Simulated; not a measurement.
# Fe3RhN (Pm-3m): notebook

Runs on Fe3RhN. Level: PBE. Tasks: single point.

All numbers are computed with an electronic-structure code; they aren't measurements. Logs are shortened: lines on timing, memory, paths and dates and some standing lists are left out, and cuts for length are marked.

## (1) The structure

It takes space group Pm-3m (No. 221, cubic). Conventional cell: a = 3.839 Å, b = 3.839 Å, c = 3.839 Å, α = 90.00°, β = 90.00°, γ = 90.00°. Around Rh (site symmetry m-3m) lie 12 Fe at 2.71 Å. Fe (site symmetry 4/mmm) has 2 N at 1.92 Å as nearest neighbours. Around N (site symmetry m-3m) lie 6 Fe at 1.92 Å.

The cell comes from a database or a generator and needn't be the stable form of this composition.

## (2) Single point, PBE, collinear spin, program default start

Contents of input.yaml:

```yaml
crystal:
  lattice:
    - [3.8394358033, 0.0, 0.0]
    - [0.0, 3.8394358033, 0.0]
    - [0.0, 0.0, 3.8394358033]
  atoms:
    - { symbol: Rh, position: [0.0, 0.0, 0.0] }
    - { symbol: Fe, position: [0.5, 0.0, 0.5] }
    - { symbol: Fe, position: [0.5, 0.5, 0.0] }
    - { symbol: Fe, position: [0.0, 0.5, 0.5] }
    - { symbol: "N", position: [0.5, 0.5, 0.5] }
hamiltonian:
  xc: pbe
  pseudopotentials: { kind: paw }
magnetization:
  spin_polarized: true
  initial_magnetization: 0.0
  spin_locking: { lock_magnetization: hard }
kpoints:
  mp_grid: { grid: [6, 6, 6] }
scf:
  occupations: { method: fermi_dirac, width: 0.05 }
  lower_state_search: "off"
output:
  forces: true
  stress: true
  eigenvalues: true
  write_density: true
  write_potential: true
  elf: true
  volumetric_format: npy
```

Potentials or basis: built-in PAW.

Launch:

```bash
$ dft run input.yaml --threads 2 --pin off --max-ram 5632MiB --backend cpu --events-out ev --progress --plain --runs-dir out
```

What it wrote:

```text
Warning: output.stress: scf.convergence.dr2_threshold = 1e-7 eV (the SCF's general default) is looser than the 5e-10 eV advised for a printed stress (1e-10 eV for each atom of the cell: 5). What an SCF threshold leaves in a stress goes as its square root, and in the free energy as the threshold itself, and one threshold admits the most on a small cell: of the crystals measured, under no hybrid functional and no lock of the moments, on runs that ended without the residual-converged pass, on stresses that held no estimate of that error, the worst erred by over 100 MPa in a component at 1e-7 eV an atom and by under 5 at 1e-10. Set scf.convergence.dr2_threshold to 5e-10 eV or tighter. The threshold is an SCF's pass mark: one that does not reach it within its budget of iterations ends unconverged, or closes short of it on a stop that the run arms, and scf.convergence.dr2_threshold's page says what that costs each kind of run
Warning: RAYON_NUM_THREADS=2 ignored (pool sized by the plan → 2); use --threads N
Engine: dft, aarch64-unknown-linux-gnu
Pseudopotentials: kind: paw
Pseudopotential: Rh, paw, valence charge 17, recommended cutoff 420 eV (normal), Rh.paw
Pseudopotential: Fe, paw, valence charge 16, recommended cutoff 420 eV (normal), Fe.paw
Pseudopotential: N, paw, valence charge 5, recommended cutoff 420 eV (normal), N.paw
Functional definition: PBE
  parameter kappa = 0.804
  parameter beta = 0.06672455060314922
  exchange = pbe_x(kappa = kappa, mu = beta*pi^2/3)
  correlation = pbe_c(beta = beta)
Crystal: 5 atoms, lattice volume = 56.598 Å³
Basis set: ecut = 420 eV, 1141 PW (Γ), exchange–correlation on 54×54×54 points (8 copies of the dense FFT grid, shifted against one another)
Bands: 42, of which v1, the nominal top of the filled ones, is band 35 counted from 1 (34 counted from 0)
Symmetry: 48 space group operations
Space group: Pm-3m (ITA 221), of the structure as read, at distance tolerance 3.8e-5 Å
k-points: 20 of 216
Non-local potential: Rh, projectors of the file, l = 0: 3, l = 1: 2, l = 2: 2, l = 3: 1
Non-local potential: Fe, projectors of the file, l = 0: 3, l = 1: 2, l = 2: 3, l = 3: 1
Non-local potential: N, projectors of the file, l = 0: 2, l = 1: 2, l = 2: 1
PAW form: soft (Blöchl's): semilocal exchange-correlation on the pseudo side does not see the compensation charge
PAW one-centre angular grid: Rh, 590 points (default); XC on 64 Gauss nodes
PAW one-centre angular grid: Fe, 590 points (default); XC on 64 Gauss nodes
PAW one-centre angular grid: N, 110 points (default); XC on 64 Gauss nodes
Initial density: superposition of atomic densities (chi_scale 0.1, normalization cell, long waves kept (reshape's long-wave potential 0.00 eV rms))
Initial wavefunctions: pseudopotential atomic-orbital guess
Functional: x = pbe(κ = 0.804, μ = 0.2195149727645171), c = pbe(β = 0.06672455060314922)
SCF iter   1: F=—  HF=-20241.098707 eV  |F-HF|=—  |Δ(HF+E_count)|=         —  Δρ=2.82e-1 (↑2.82e-1 ↓2.82e-1)  dr2=2.91e2  dr2_m=0.00e0  M=0.000 μB ∫|m|=0.000 μB  β_m=0.30  ethr=3.10e-3  ⟨swp⟩=4.9  Hψ=2548  notcnv=0
preconditioner: auto → Resta (q_TF=auto, 2.827 Å⁻¹)  ε∞=30.4  [insulator: Δε(μ)=0.114 eV  Ē_g=5.614 eV  σ=0.050 eV  W_gap=0.52  n_scr=18 (ndim 8)  ℏωp=30.4 eV  f_vac=0.000  D(μ)=2.01/eV (n_scr^D=18)  ε∞_Penn≈30.4]
[... 19 lines left out ...]
Stability checked in part: among states of this total moment the steps that led to this state did not find it unstable. No probe was made; neither looks for a lower state of another moment (fixed_total_moment; see scf.lower_state_search)
Magnetization: 0.0000 μB (35.0000 up, 35.0000 down)
Absolute magnetization: 0.0000 μB (∫|ρ↑−ρ↓|)
Spin contamination: 0.0000 ħ² per cell (⟨S²⟩ above its minimum at these occupations)
Per-site moments (μB) at R_I (Å): [(0.0, 1.1198925756330878), (0.0, 0.791883634430625), (0.0, 0.791883634430625), (0.0, 0.791883634430625), (0.0, 0.791883634430625)]
Free energy (F): -20227.560930 eV
Harris-Foulkes:  -20227.560931 eV  (|F-HF|=5.83e-8)
Internal energy: -20227.480333 eV  (E = F + TS)
E sigma→0 (E₀):  -20227.520632 eV
Entropy (-TS):   -0.080598 eV (-16.120 meV/atom)
Fermi energy:    17.757096 (↑ 17.757096, ↓ 17.757096) eV
--- Per-component energies (eV) ---
  E_band       = -801.564357
  E_kinetic    = 1752.214739
  E_local      = -8442.477521  (includes V_loc(G=0)·N_el)
  E_nonlocal   = 1051.666796
  E_hartree    = 3411.228509
  E_xc         = -633.359240
  E_vxc        = -807.449997  (∫ρ·V_xc dr)
  E_paw        = -7807.286825  (= ΣΔE_a)
  E_vpaw       = -1177.965205  (= ΣTr[D̂ρ^β])
  E_aug_tail   = 0.003749  (compensation charges beyond the density's cutoff)
  E_ewald      = -9559.470540
  E_smearing   = -0.080598  (= −TS)
  E_closure    = -0.000000  (closes the sum)
  Σ components = -20227.560930   (vs F -20227.560930, Δ=0.00e0)
--- Forces (eV/Å), atoms counted from 1 ---
  atom   1  Rh    -0.00000000     0.00000000     0.00000000
  atom   2  Fe     0.00000000    -0.00000000     0.00000000
  atom   3  Fe     0.00000000    -0.00000000     0.00000000
  atom   4  Fe     0.00000000     0.00000000     0.00000000
  atom   5  N      0.00000000     0.00000000     0.00000000
  max |Σ_I F_I| component: 2.46e-28 eV/Å
--- Stress (GPa, compression-positive) ---
      -19.289697      -0.000000       0.000000
        0.000000     -19.289697       0.000000
        0.000000       0.000000     -19.289697
  P = ⅓ Tr σ = -19.2897 GPa (-192.897 kbar)
--- Band table (eV; the first three rows and the last of 40) ---
  k-point 0 ↑: bands = ["-69.3905", "-69.3594", "-69.3594", "-60.3883", "-35.7391", "-35.7391", "-35.7391", "-35.3070", "-35.3070", "-35.3070", "-35.2968", "-35.2968", "-35.2968", "-28.2767", "-28.2767", "-28.2767", "0.5191", "11.4783", "12.9041", "12.9041", "12.9041", "13.3483", "13.3483", "13.9139", "13.9139", "13.9139", "15.9597", "15.9597", "15.9597", "16.9394", "16.9394", "18.0199", "18.0199", "18.0236", "18.0236", "18.0236", "18.1226", "18.6302", "18.6302", "18.6302", "20.5104", "23.1443"]
  k-point 1 ↑: bands = ["-69.3886", "-69.3612", "-69.3594", "-60.3883", "-35.7376", "-35.7376", "-35.7367", "-35.3100", "-35.3071", "-35.3071", "-35.2980", "-35.2980", "-35.2971", "-28.2791", "-28.2770", "-28.2770", "0.6354", "11.4137", "12.4712", "12.6035", "12.6035", "13.5102", "13.5744", "14.0323", "14.3078", "14.3078", "15.8059", "16.0723", "16.0723", "16.9654", "17.0670", "17.9080", "17.9361", "17.9920", "17.9920", "18.0239", "18.0351", "18.1902", "18.1902", "18.6297", "20.7022", "22.1350"]
  k-point 2 ↑: bands = ["-69.3839", "-69.3659", "-69.3594", "-60.3883", "-35.7345", "-35.7345", "-35.7318", "-35.3160", "-35.3074", "-35.3074", "-35.3003", "-35.3003", "-35.2978", "-28.2838", "-28.2776", "-28.2776", "0.8854", "10.5849", "12.2333", "12.2333", "12.8773", "13.8883", "13.9345", "14.3622", "14.9846", "14.9846", "15.4059", "16.2312", "16.2312", "16.8791", "16.9875", "17.3708", "17.3880", "17.3880", "17.5924", "17.9182", "17.9458", "17.9458", "18.0245", "18.6288", "20.7742", "21.5446"]
  k-point 19 ↓: bands = ["-69.3696", "-69.3696", "-69.3696", "-60.3879", "-35.8699", "-35.6579", "-35.6579", "-35.3680", "-35.3680", "-35.3680", "-35.2506", "-35.2506", "-35.2506", "-28.2808", "-28.2808", "-28.2808", "2.0566", "9.8095", "9.8095", "9.8095", "14.1629", "14.2613", "14.2613", "14.2613", "15.7676", "15.7676", "16.2218", "16.2218", "16.2218", "17.7628", "17.7628", "17.7628", "17.7857", "17.7857", "17.7857", "17.9706", "17.9706", "17.9706", "18.3124", "18.3124", "20.4967", "20.4967"]
```

rho_z.tsv:

```text
# z_ang	rho[e/angstrom^3]	rho_spin[e/angstrom^3]
# format = dft-planar-average/11
# lattice	3.839435803	0.000000000	0.000000000
# lattice	0.000000000	3.839435803	0.000000000
# lattice	0.000000000	0.000000000	3.839435803
# sites	5
# site	45	0.000000000	0.000000000	0.000000000
# site	26	1.919717902	0.000000000	1.919717902
# site	26	1.919717902	1.919717902	0.000000000
# site	26	0.000000000	1.919717902	1.919717902
# site	7	1.919717902	1.919717902	1.919717902
0.000000	2.395000e0	0.000000e0
0.142201	2.189275e0	0.000000e0
0.284403	1.695013e0	0.000000e0
0.426604	1.151341e0	0.000000e0
0.568805	7.252993e-1	0.000000e0
0.711007	4.644009e-1	0.000000e0
[... 19 lines left out ...]
3.555033	1.695013e0	0.000000e0
3.697234	2.189275e0	0.000000e0
```

v_z.tsv:

```text
# z_ang	v_es[eV]	v_tot_up[eV]	v_tot_dn[eV]
# format = dft-planar-average/11
# xc	pbe
# density_cutoff_ev	1680
# datasets	Rh=:simpson_from_first_knot:soft	Fe=:simpson_from_first_knot:soft	N=:simpson_from_first_knot:soft
# lattice	3.839435803	0.000000000	0.000000000
# lattice	0.000000000	3.839435803	0.000000000
# lattice	0.000000000	0.000000000	3.839435803
# sites	5
# site	45	0.000000000	0.000000000	0.000000000
# site	26	1.919717902	0.000000000	1.919717902
# site	26	1.919717902	1.919717902	0.000000000
# site	26	0.000000000	1.919717902	1.919717902
# site	7	1.919717902	1.919717902	1.919717902
0.000000	5.216879e-1	-1.400169e1	-1.400169e1
0.142201	1.203052e0	-1.313272e1	-1.313272e1
0.284403	3.180957e0	-1.063438e1	-1.063438e1
0.426604	6.196248e0	-6.849463e0	-6.849463e0
0.568805	9.768993e0	-2.406473e0	-2.406473e0
0.711007	1.311975e1	1.764469e0	1.764469e0
[... 19 lines left out ...]
3.555033	3.180957e0	-1.063438e1	-1.063438e1
3.697234	1.203052e0	-1.313272e1	-1.313272e1
```

Run time: 2.9 s. Hardware: 2 threads of Arm Neoverse V2, shared host; peak memory 0.38 GiB.

Results:

* Free energy: -20227.5609 eV
* Pressure: -19.3 GPa
* Net moment: 0.00 μB per cell
* Absolute moment: 0.00 μB per cell

Caveat: the total moment is fixed, so each spin has its own Fermi level; the thresholds are loose for stress.

## (3) Single point, PBE, collinear spin, ferromagnetic start

Contents of input.yaml:

```yaml
crystal:
  lattice:
    - [3.8394358033, 0.0, 0.0]
    - [0.0, 3.8394358033, 0.0]
    - [0.0, 0.0, 3.8394358033]
  atoms:
    - { symbol: Rh, position: [0.0, 0.0, 0.0], spin: 0.15 }
    - { symbol: Fe, position: [0.5, 0.0, 0.5], spin: 0.75 }
    - { symbol: Fe, position: [0.5, 0.5, 0.0], spin: 0.75 }
    - { symbol: Fe, position: [0.0, 0.5, 0.5], spin: 0.75 }
    - { symbol: "N", position: [0.5, 0.5, 0.5] }
hamiltonian:
  xc: pbe
  pseudopotentials: { kind: paw }
magnetization:
  spin_polarized: true
  initial_magnetization: 2.4
  spin_locking: { lock_magnetization: hard }
kpoints:
  mp_grid: { grid: [6, 6, 6] }
scf:
  occupations: { method: fermi_dirac, width: 0.05 }
  lower_state_search: "off"
output:
  forces: true
  stress: true
  eigenvalues: true
```

Potentials or basis: built-in PAW.

Launch:

```bash
$ dft run input.yaml --threads 2 --pin off --max-ram 5632MiB --backend cpu --events-out ev --progress --plain --runs-dir out
```

It took 4 s on 2 threads of Arm Neoverse V2, shared host; peak memory 0.38 GiB.

Results (log left out):

| Item | Value |
| --- | --- |
| Free energy | -20227.7479 eV |
| Pressure | -17.5 GPa |
| Net moment | 2.40 μB per cell |
| Absolute moment | 2.80 μB per cell |
| Site moments | Rh +0.03; Fe +0.79; N -0.04 μB |

Caveat: the total moment is fixed, so each spin has its own Fermi level; only a ferromagnetic start was run, and an antiferromagnetic order may lie lower in energy; the thresholds are loose for stress.
